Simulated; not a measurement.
# Sc3InN (Pm-3m): a series of runs

Aim: see how the results for Sc3InN move with the level of theory and the settings. Levels: PBEsol, RPBE. Tasks: relaxation of cell and atoms.

All numbers are computed with an electronic-structure code; they aren't measurements. Logs are shortened: lines on timing, memory, paths and dates and some standing lists are left out, and cuts for length are marked.

## 1. Starting point

The structure is cubic, space group Pm-3m (No. 221). The conventional cell has a = 4.448 Å, b = 4.448 Å, c = 4.448 Å, α = 90.00°, β = 90.00°, γ = 90.00°. In (site symmetry m-3m) is surrounded by 12 Sc at 3.15 Å. Around Sc (site symmetry 4/mmm) lie 2 N at 2.22 Å. Around N (site symmetry m-3m) lie 6 Sc at 2.22 Å.

## 2. Relaxation of cell and atoms, PBEsol

File input.yaml:

```yaml
crystal:
  lattice:
    - [4.4482, 0.0, 0.0]
    - [0.0, 4.4482, 0.0]
    - [0.0, 0.0, 4.4482]
  atoms:
    - { symbol: In, position: [0.0, 0.0, 0.0] }
    - { symbol: Sc, position: [0.5, 0.0, 0.5] }
    - { symbol: Sc, position: [0.0, 0.5, 0.5] }
    - { symbol: Sc, position: [0.5, 0.5, 0.0] }
    - { symbol: "N", position: [0.5, 0.5, 0.5] }
hamiltonian:
  xc: pbesol
  pseudopotentials: { kind: paw }
kpoints:
  mp_grid: { grid: [5, 5, 5] }
scf:
  occupations: { method: fermi_dirac, width: 0.05 }
output:
  forces: true
  stress: true
  eigenvalues: true
  write_density: true
  write_potential: true
  elf: true
  volumetric_format: npy
relax:
  f_tol: 0.01
  max_steps: 40
  cell: { stress_tol: 0.05 }
```

Potentials or basis: built-in PAW.

On the command line:

```
> dft run input.yaml --threads 2 --pin off --max-ram 5632MiB --backend cpu --events-out ev --progress --plain --runs-dir out
```

Standard output:

```text
Warning: RAYON_NUM_THREADS=2 ignored (pool sized by the plan → 2); use --threads N
Engine: dft, aarch64-unknown-linux-gnu
Pseudopotentials: kind: paw
Pseudopotential: In, paw, valence charge 13, recommended cutoff 420 eV (normal), In.paw
Pseudopotential: Sc, paw, valence charge 11, recommended cutoff 420 eV (normal), Sc.paw
Pseudopotential: N, paw, valence charge 5, recommended cutoff 420 eV (normal), N.paw
Functional definition: PBEsol
  exchange = pbesol_x
  correlation = pbesol_c
Crystal: 5 atoms, lattice volume = 88.014 Å³
Basis set: ecut = 420 eV, 1743 PW (Γ), exchange–correlation on 60×60×60 points (8 copies of the dense FFT grid, shifted against one another)
Bands: 31, of which v1, the nominal top of the filled ones, is band 26 counted from 1 (25 counted from 0)
Symmetry: 48 space group operations
Space group: Pm-3m (ITA 221), of the structure as read, at distance tolerance 4.4e-5 Å
k-points: 10 of 125
Non-local potential: In, projectors of the file, l = 0: 2, l = 1: 2, l = 2: 2, l = 3: 2
Non-local potential: Sc, projectors of the file, l = 0: 3, l = 1: 2, l = 2: 3, l = 3: 1
Non-local potential: N, projectors of the file, l = 0: 2, l = 1: 2, l = 2: 1
PAW form: soft (Blöchl's): semilocal exchange-correlation on the pseudo side does not see the compensation charge
PAW frozen core: In, regenerated for the run's functional, and the local potential with it (the file was generated under x = pbe(κ = 0.804, μ = 0.2195149727645171), c = pbe(β = 0.06672455060314922))
PAW frozen core: Sc, regenerated for the run's functional, and the local potential with it (the file was generated under x = pbe(κ = 0.804, μ = 0.2195149727645171), c = pbe(β = 0.06672455060314922))
PAW frozen core: N, regenerated for the run's functional, and the local potential with it (the file was generated under x = pbe(κ = 0.804, μ = 0.2195149727645171), c = pbe(β = 0.06672455060314922))
PAW one-centre angular grid: In, 590 points (default); XC on 64 Gauss nodes
PAW one-centre angular grid: Sc, 590 points (default); XC on 64 Gauss nodes
PAW one-centre angular grid: N, 110 points (default); XC on 64 Gauss nodes
Initial density: superposition of atomic densities (neutral atoms: chi_scale 0, normalization atom), corrected by the library's trained network
Initial wavefunctions: pseudopotential atomic-orbital guess
Functional: x = pbesol(κ = 0.804, μ = 0.12345679012345678), c = pbesol(β = 0.046)
SCF iter   1: F=—  HF=-12244.163717 eV  |F-HF|=—  |Δ(HF+E_count)|=         —  Δρ=7.25e-3  dr2=4.85e-2  ethr=1.77e-3  ⟨swp⟩=5.0  Hψ=1262  notcnv=0
preconditioner: auto → Kerker (q_TF=auto, 2.491 Å⁻¹)  [metal: Δε(μ)=0.082 eV  Ē_g=9.284 eV  σ=0.050 eV  W_gap=0.39  n_scr=26 (ndim 8)  ℏωp=20.6 eV  f_vac=0.000  D(μ)=3.15/eV (n_scr^D=26)]
SCF iter   2: F=—  HF=-12244.151997 eV  |F-HF|=—  |Δ(HF+E_count)|=   1.17e-2  Δρ=2.17e-3  dr2=3.90e-3  ethr=9.50e-5  ⟨swp⟩=2.0  Hψ=563  notcnv=0
SCF iter   3: F=—  HF=-12244.151003 eV  |F-HF|=—  |Δ(HF+E_count)|=   9.94e-4  Δρ=8.45e-4  dr2=6.67e-4  ethr=7.65e-6  ⟨swp⟩=3.0  Hψ=577  notcnv=0
SCF iter   4: F=—  HF=-12244.150900 eV  |F-HF|=—  |Δ(HF+E_count)|=   1.03e-4  Δρ=2.73e-4  dr2=5.49e-5  ethr=1.31e-6  ⟨swp⟩=2.0  Hψ=387  notcnv=0
SCF iter   5: F=—  HF=-12244.150596 eV  |F-HF|=—  |Δ(HF+E_count)|=   3.04e-4  Δρ=5.04e-5  dr2=2.65e-6  ethr=1.08e-7  ⟨swp⟩=2.1  Hψ=391  notcnv=0
SCF iter   6: F=—  HF=-12244.150596 eV  |F-HF|=—  |Δ(HF+E_count)|=   3.55e-7  Δρ=1.30e-5  dr2=2.00e-7  ethr=5.20e-9  ⟨swp⟩=2.1  Hψ=411  notcnv=0
SCF iter   7: F=-12244.150595 eV  HF=-12244.150595 eV  |F-HF|=1.02e-8  |Δ(HF+E_count)|=   4.03e-8  Δρ=3.19e-6  dr2=1.36e-8  ethr=1.96e-10  ⟨swp⟩=8.4  Hψ=1720  notcnv=0
SCF 1 converged in 7 iterations: F = -12244.150595 eV  dr2 = 1.36e-8
relax step   1: F+E_penalty+E_count = -12244.15059545 eV  Δ(F+E_penalty+E_count) = +0.000e0 eV  max|allowed force component| = 3.087e-29 eV/Å  Δτ_max = 0.0000 Å  P = -2.364 GPa  Ω = 88.014 Å³  (7 SCF iters, dr2 threshold 1.00e-7 eV, accepted)
Crystal: 5 atoms, lattice volume = 85.338 Å³
Initial density: handed on by an earlier stage of this run
Initial wavefunctions: those handed on with the density
iter 1 solved again at ethr=2.34e-5 eV; its pass at ethr=3.10e-3 eV (dr2=1.20e-2 eV) is discarded
SCF iter   1: F=—  HF=-12244.167044 eV  |F-HF|=—  |Δ(HF+E_count)|=         —  Δρ=2.93e-3  dr2=1.22e-2  ethr=2.34e-5  ⟨swp⟩=1.0  Hψ=1670  notcnv=0
[... 36 lines left out ...]
SCF iter   3: F=—  HF=-12244.164727 eV  |F-HF|=—  |Δ(HF+E_count)|=   7.39e-8  Δρ=7.49e-6  dr2=1.41e-7  ethr=7.67e-10  ⟨swp⟩=2.0  Hψ=361  notcnv=0
SCF iter   4: F=—  HF=-12244.164727 eV  |F-HF|=—  |Δ(HF+E_count)|=   4.41e-8  Δρ=1.88e-6  dr2=7.86e-9  ethr=2.77e-10  ⟨swp⟩=2.0  Hψ=386  notcnv=0
SCF iter   5: F=-12244.164727 eV  HF=-12244.164727 eV  |F-HF|=1.42e-10  |Δ(HF+E_count)|=   2.68e-9  Δρ=5.22e-7  dr2=2.85e-10  ethr=1.50e-11  ⟨swp⟩=7.0  Hψ=1481  notcnv=0
SCF 5 converged in 5 iterations: F = -12244.164727 eV  dr2 = 2.85e-10
relax step   5: F+E_penalty+E_count = -12244.16472680 eV  Δ(F+E_penalty+E_count) = -3.865e-5 eV  max|allowed force component| = 6.111e-29 eV/Å  Δτ_max = 0.0000 Å  P = -0.001 GPa  Ω = 86.136 Å³  energy of the carried Pulay correction = +3.148e-5 eV  (5 SCF iters, dr2 threshold 7.66e-9 eV, accepted)
iter 1 solved again at ethr=1.12e-8 eV; its pass at ethr=3.10e-3 eV (dr2=5.72e-6 eV) is discarded
SCF iter   1: F=—  HF=-12244.165034 eV  |F-HF|=—  |Δ(HF+E_count)|=         —  Δρ=6.45e-6  dr2=1.97e-8  ethr=1.12e-8  ⟨swp⟩=4.0  Hψ=2078  notcnv=0
preconditioner: auto → Kerker (q_TF=auto, 2.500 Å⁻¹)  [metal: Δε(μ)=0.079 eV  Ē_g=9.350 eV  σ=0.050 eV  W_gap=0.38  n_scr=26 (ndim 8)  ℏωp=20.8 eV  f_vac=0.000  D(μ)=3.10/eV (n_scr^D=26)]
SCF iter   2: F=—  HF=-12244.164727 eV  |F-HF|=—  |Δ(HF+E_count)|=   3.07e-4  Δρ=4.32e-6  dr2=1.37e-8  ethr=3.86e-11  ⟨swp⟩=3.0  Hψ=660  notcnv=0
SCF iter   3: F=—  HF=-12244.164727 eV  |F-HF|=—  |Δ(HF+E_count)|=   1.56e-9  Δρ=2.30e-6  dr2=3.00e-9  ethr=2.69e-11  ⟨swp⟩=2.0  Hψ=393  notcnv=0
SCF iter   4: F=—  HF=-12244.164727 eV  |F-HF|=—  |Δ(HF+E_count)|=  5.46e-12  Δρ=1.07e-6  dr2=4.21e-10  ethr=5.88e-12  ⟨swp⟩=2.0  Hψ=400  notcnv=0
SCF iter   5: F=-12244.164727 eV  HF=-12244.164727 eV  |F-HF|=1.82e-12  |Δ(HF+E_count)|=  1.47e-10  Δρ=1.26e-7  dr2=7.63e-12  ethr=1.00e-12  ⟨swp⟩=4.8  Hψ=1363  notcnv=0
SCF 6 converged in 5 iterations: F = -12244.164727 eV  dr2 = 7.63e-12
relax step   6: F+E_penalty+E_count = -12244.16472680 eV  Δ(F+E_penalty+E_count) = -7.458e-11 eV  max|allowed force component| = 7.542e-29 eV/Å  Δτ_max = 0.0000 Å  P = -0.001 GPa  Ω = 86.136 Å³  stress off target by 1.19e-3 GPa  SCF on the basis re-selected at this cell (its energy is not comparable with the rows above)  (5 SCF iters)
basis re-selected at this cell: Δ(F+E_penalty+E_count) = -7.458e-11 eV, ΔP = -0.000 GPa vs the last step (what re-selecting the basis moved, of the pressure what is left beyond the Pulay correction that the steps carried, after the strain that the cell walked since its last selection, with what the two solves' SCF thresholds leave and, on support functions, any second-order correction that the steps lacked; it is no measure of the basis error at this ecutwfc). This SCF's stress stands 1.19e-3 GPa from its target on what of the cell is left free (relax.cell.stress_tol is 5.00e-2 GPa) and its largest allowed force component is 7.54e-29 eV/Å (relax.f_tol is 1.00e-2 eV/Å): within both
SCF converged after 5 iterations
Free energy (F): -12244.164727 eV
Harris-Foulkes:  -12244.164727 eV  (|F-HF|=1.82e-12)
Internal energy: -12244.141171 eV  (E = F + TS)
E sigma→0 (E₀):  -12244.152949 eV
Entropy (-TS):   -0.023556 eV (-4.711 meV/atom)
Fermi energy:    12.409480 eV
--- Per-component energies (eV) ---
  E_band       = -383.985917
  E_kinetic    = 1165.393954
  E_local      = -3386.034931  (includes V_loc(G=0)·N_el)
  E_nonlocal   = 662.225330
  E_hartree    = 1205.933325
  E_xc         = -588.713346
  E_vxc        = -569.208501  (∫ρ·V_xc dr)
  E_paw        = -7001.309458  (= ΣΔE_a)
  E_vpaw       = -668.228557  (= ΣTr[D̂ρ^β])
  E_aug_tail   = 0.000136  (compensation charges beyond the density's cutoff)
  E_ewald      = -4302.287256
  E_core_change = 0.651076  (= ΣΔE_core)
  E_smearing   = -0.023556  (= −TS)
  E_closure    = 0.000000  (closes the sum)
  Σ components = -12244.164727   (vs F -12244.164727, Δ=0.00e0)
--- Forces (eV/Å), atoms counted from 1 ---
  atom   1  In     0.00000000     0.00000000    -0.00000000
  atom   2  Sc    -0.00000000     0.00000000    -0.00000000
  atom   3  Sc    -0.00000000     0.00000000     0.00000000
  atom   4  Sc     0.00000000    -0.00000000     0.00000000
  atom   5  N     -0.00000000     0.00000000    -0.00000000
  max |Σ_I F_I| component: 3.13e-29 eV/Å
--- Stress (GPa, compression-positive) ---
       -0.001189      -0.000000      -0.000000
       -0.000000      -0.001189       0.000000
       -0.000000       0.000000      -0.001189
  P = ⅓ Tr σ = -0.0012 GPa (-0.012 kbar)
--- Band table (eV; the first three rows and the last of 10) ---
  k-point 0: bands = ["-36.8720", "-36.7574", "-36.7574", "-15.8233", "-15.8233", "-15.8233", "-15.5461", "-15.5461", "-15.5461", "-15.3744", "-15.3744", "-15.3744", "-2.5480", "-1.6268", "-1.6268", "-1.6227", "-1.6227", "-1.6227", "5.0834", "9.3111", "9.3111", "9.3111", "11.4739", "11.4739", "11.7853", "11.7853", "11.7853", "13.8699", "13.8699", "13.8699", "14.7482"]
  k-point 1: bands = ["-36.8623", "-36.7669", "-36.7573", "-15.7994", "-15.7994", "-15.7907", "-15.5547", "-15.5547", "-15.5497", "-15.4285", "-15.3909", "-15.3909", "-2.3846", "-1.6218", "-1.6212", "-1.6180", "-1.6180", "-1.6112", "5.3241", "8.6816", "9.1915", "9.1915", "10.7641", "11.6151", "11.6151", "11.7807", "11.8826", "13.4246", "13.9188", "13.9188", "14.5413"]
  k-point 2: bands = ["-36.8399", "-36.7891", "-36.7571", "-15.7498", "-15.7498", "-15.6965", "-15.5796", "-15.5796", "-15.5574", "-15.5554", "-15.4176", "-15.4176", "-2.1007", "-1.6202", "-1.6121", "-1.6103", "-1.6103", "-1.5860", "5.7663", "8.1026", "9.0209", "9.0209", "9.1830", "11.3413", "11.3413", "12.0725", "12.4851", "13.5867", "14.1833", "14.4455", "14.4455"]
  k-point 9: bands = ["-36.8020", "-36.7910", "-36.7910", "-16.0800", "-15.7637", "-15.7588", "-15.7588", "-15.4320", "-15.4320", "-15.4205", "-15.3593", "-15.3593", "-1.6386", "-1.6341", "-1.6341", "-1.5656", "-1.5656", "-1.2195", "6.7555", "7.1614", "7.1614", "7.2035", "10.5851", "10.8417", "10.8417", "13.2517", "13.2517", "13.3568", "13.5520", "13.5520", "13.8209"]
--- Relaxed structure (4 steps of the walk, 4 accepted, 2 SCFs on fresh bases) ---
  F+E_penalty+E_count = -12244.16472680 eV   max|allowed force component| = 7.542e-29 eV/Å   (the final SCF, on the basis selected at the relaxed cell)
  cell:  # Å, volume = 86.1360 Å³
    - [4.4163296585385945, -4.333342374871281e-34, 0.0]
    - [-1.7654357823549661e-34, 4.4163296585385945, 6.419766481290786e-35]
    - [-1.2839532962581572e-34, 6.419766481290786e-35, 4.4163296585385945]
  atoms:
    - { symbol: In, position: [1.1275218208456834e-35, 1.4206774942601651e-36, 1.3530261850783591e-37] }
    - { symbol: Sc, position: [0.49999999999999994, 5.186600375598632e-37, 0.49999999999999994] }
    - { symbol: Sc, position: [-3.608069826766079e-36, 0.49999999999999994, 0.49999999999999994] }
    - { symbol: Sc, position: [0.49999999999999994, 0.49999999999999994, -9.020174567708808e-38] }
    - { symbol: N, position: [0.49999999999999994, 0.49999999999999994, 0.49999999999999994] }
```

It took 7.4 s on 2 threads of Arm Neoverse V1, shared host; peak memory 0.38 GiB.

Results:

* Free energy: -12244.1647 eV
* Relaxed volume: 17.23 Å³/atom
* Relaxed cell: a = 4.416 Å, b = 4.416 Å, c = 4.416 Å, α = 90.00°, β = 90.00°, γ = 90.00°
* Space group after relaxing (to 0.05 Å): Pm-3m (No. 221)
* Energy gained by relaxing: 2.8 meV/atom
* Ionic steps: 6
* Pressure after relaxing: 0.0 GPa
* Band gap on the k mesh: none (metal or under the smearing width)

Step by step:
```
step  energy change (eV)  largest force (eV/Å)  volume (Å³)
   1              0.0000                0.0000        88.01
   2             -0.0133                0.0000        85.34
   3             -0.0154                0.0000        86.18
   4             -0.0141                0.0000        86.18
   5             -0.0141                0.0000        86.14
   6             -0.0141                0.0000        86.14
```

Final structure:
```cif
data_structure
_symmetry_space_group_name_H-M 'P 1'
_symmetry_Int_Tables_number 1
_cell_length_a 4.4163
_cell_length_b 4.4163
_cell_length_c 4.4163
_cell_angle_alpha 90.000
_cell_angle_beta 90.000
_cell_angle_gamma 90.000
_cell_volume 86.14
loop_
_atom_site_label
_atom_site_type_symbol
_atom_site_fract_x
_atom_site_fract_y
_atom_site_fract_z
_atom_site_occupancy
In1 In 0.00000 0.00000 0.00000 1
Sc1 Sc 0.50000 0.00000 0.50000 1
Sc2 Sc 0.00000 0.50000 0.50000 1
Sc3 Sc 0.50000 0.50000 0.00000 1
N1 N 0.50000 0.50000 0.50000 1
```

Levels at points of the mesh, in eV from the Fermi level:
```
           k point  band 23  band 24  band 25  band 26  band 27  band 28
(0.00, 0.00, 0.00)    -0.94    -0.94    -0.62    -0.62    -0.62     1.46
```

Caveat: the plane-wave basis is chosen anew once the cell has moved, so the energies of steps on either side of that aren't comparable; the PAW data sets come from PBE, with cores solved anew for the run's functional, which leaves a small shift of forces and pressure.

## 3. Relaxation of cell and atoms, RPBE

Changes to input.yaml since step 2:

```diff
@@ -12,3 +12,3 @@
 hamiltonian:
-  xc: pbesol
+  xc: rpbe
   pseudopotentials: { kind: paw }
@@ -22,6 +22,2 @@
   eigenvalues: true
-  write_density: true
-  write_potential: true
-  elf: true
-  volumetric_format: npy
 relax:
```

Potentials or basis: built-in PAW.

On the command line:

```
> dft run input.yaml --threads 2 --pin off --max-ram 5632MiB --backend cpu --events-out ev --progress --plain --runs-dir out
```

It took 5.8 s on 2 threads of Arm Neoverse V1, shared host; peak memory 0.39 GiB.

Results (log left out):

* Free energy: -12417.6061 eV
* Relaxed volume: 18.36 Å³/atom
* Relaxed cell: a = 4.511 Å, b = 4.511 Å, c = 4.511 Å, α = 90.00°, β = 90.00°, γ = 90.00°
* Space group after relaxing (to 0.05 Å): Pm-3m (No. 221)
* Energy gained by relaxing: 10.4 meV/atom
* Ionic steps: 5
* Pressure after relaxing: 0.0 GPa
* Band gap on the k mesh: none (metal or under the smearing width)

Step by step:
| step | energy change (eV) | largest force (eV/Å) | volume (Å³) |
| --- | --- | --- | --- |
| 1 | 0.0000 | 0.0000 | 88.01 |
| 2 | -0.0402 | 0.0000 | 93.31 |
| 3 | -0.0487 | 0.0000 | 91.90 |
| 4 | -0.0488 | 0.0000 | 91.80 |
| 5 | -0.0522 | 0.0000 | 91.80 |

Final structure:
```
CELL_PARAMETERS angstrom
4.51110 0.00000 0.00000
0.00000 4.51110 0.00000
0.00000 0.00000 4.51110
ATOMIC_POSITIONS crystal
In 0.00000 0.00000 0.00000
Sc 0.50000 0.00000 0.50000
Sc 0.00000 0.50000 0.50000
Sc 0.50000 0.50000 0.00000
N 0.50000 0.50000 0.50000
```

Levels at points of the mesh, in eV from the Fermi level:
| k point | band 21 | band 22 | band 23 | band 24 | band 25 | band 26 | band 27 | band 28 | band 29 | band 30 |
| --- | --- | --- | --- | --- | --- | --- | --- | --- | --- | --- |
| (0.00, 0.00, 0.00) | -3.15 | -3.15 | -0.93 | -0.93 | -0.56 | -0.56 | -0.56 | 1.29 | 1.29 | 1.29 |

Caveat: the plane-wave basis is chosen anew once the cell has moved, so the energies of steps on either side of that aren't comparable; the PAW data sets come from PBE, with cores solved anew for the run's functional, which leaves a small shift of forces and pressure. RPBE and its kin give volumes clearly too large for solids.
